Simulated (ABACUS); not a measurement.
The system is FeNi (Tetrataenite).

```xyz
2
Lattice="2.5330 0.0000 0.0000 0.0000 2.5330 0.0000 0.0000 0.0000 3.5820" Properties=species:S:1:pos:R:3 pbc="T T T"
Ni    1.2665    1.2665    1.7910
Fe    0.0000    0.0000    0.0000
```

* Program: ABACUS 3.10.1
* Task: single point
* Functional: PBE
* Potentials or basis: PseudoDojo NC SR 0.4.1 PBE standard
* Cutoff: 1333 eV
* Density cutoff: 5333 eV
* Basis: plane waves
* k mesh: 10 × 10 × 8
* Occupations: fermi-dirac, width 0.05 eV
* Spin: collinear spin, ferromagnetic start
* Starting moments: [1.0, 3.0] μB

On this cell: pressure -1.6 GPa; largest force under 0.003 eV/Å; net moment 3.38 μB per cell; band gap on the k mesh none (metal or under the smearing width).

The same run follows on a disturbed copy (atoms moved at random, drawn with an rms of 0.05 Å):

```
Ni Fe
1.0
     2.53300    0.00000    0.00000
     0.00000    2.53300    0.00000
     0.00000    0.00000    3.58200
Ni Fe
1 1
Direct
  0.50034 0.48919 0.50325
  0.00344 0.99289 0.01196
```

Q: What does the disturbed cell give?

A: The energy (extrapolated to zero smearing) moves by +2.2 meV/atom; pressure -1.5 GPa; largest force 0.269 eV/Å; net moment 3.38 μB per cell; band gap on the k mesh none (metal or under the smearing width).

Forces on the atoms (eV/Å):
```
Ni   0.033  0.039  0.264
Fe  -0.033 -0.039 -0.264
```

Stress tensor (GPa, compression positive):
```
-1.42  0.00  0.04
 0.00 -1.42  0.04
 0.04  0.04 -1.62
```

Of two timed runs behind this (PBE single point; inputs of 2 atoms), the shorter took 20 s of wall time and the longer 2.4 min, on 4 MPI ranks of AMD EPYC 9R14 (Zen 4). Launch command: `OMP_NUM_THREADS=1 mpirun -np 4 abacus > log`. The hosts were shared, so the times are rough.
